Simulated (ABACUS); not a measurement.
Crystal: SnSb.

```
Sb Sn
1.0
     0.00000    3.06500    3.06500
     3.06500    0.00000    3.06500
     3.06500    3.06500    0.00000
Sb Sn
1 1
Direct
  0.50000 0.50000 0.50000
  0.00000 0.00000 0.00000
```

Measurements of this composition are mostly on another form, of space group No. 166.

* Program: ABACUS 3.10.1
* Task: single point
* Functional: PBE
* Potentials or basis: PseudoDojo NC SR 0.4.1 PBE standard
* Cutoff: 1361 eV
* Density cutoff: 5442 eV
* Basis: DZP LCAO (the cutoffs set its grid)
* k mesh: 8 × 8 × 8
* Occupations: fermi-dirac, width 0.05 eV
* Spin: no spin polarisation

On this cell: pressure 2.3 GPa; largest force zero by symmetry; band gap on the k mesh none (metal or under the smearing width).

The same run follows on a disturbed copy (atoms moved at random, drawn with an rms of 0.05 Å):

```
CELL_PARAMETERS angstrom
0.00000 3.06500 3.06500
3.06500 0.00000 3.06500
3.06500 3.06500 0.00000
ATOMIC_POSITIONS crystal
Sb 0.49984 0.50288 0.50096
Sn 0.99172 0.00698 0.00747
```

**Question.** What changes?

**Answer.** The energy (extrapolated to zero smearing) moves by +0.8 meV/atom; pressure 2.4 GPa; largest force 0.081 eV/Å; band gap on the k mesh none (metal or under the smearing width).

Forces on the atoms (eV/Å):
```
Sb   0.075 -0.011 -0.028
Sn  -0.075  0.011  0.028
```

Stress tensor (GPa, compression positive):
```
2.41 0.00 0.00
0.00 2.31 0.00
0.00 0.00 2.32
```

Caveats: the atomic orbitals were generated for these runs and aren't a published set; the basis of atomic orbitals isn't converged, which shifts pressures, moduli and gaps.

Cost: of two timed runs behind this (PBE single point; inputs of 2 atoms), the shorter took 6.9 s of wall time and the longer 8.5 s, on 4 MPI ranks of Intel Xeon at 2.6 GHz (Ice Lake). Launch command: `OMP_NUM_THREADS=1 mpirun -np 4 abacus > log`. The hosts were shared with other jobs, which can slow a run.
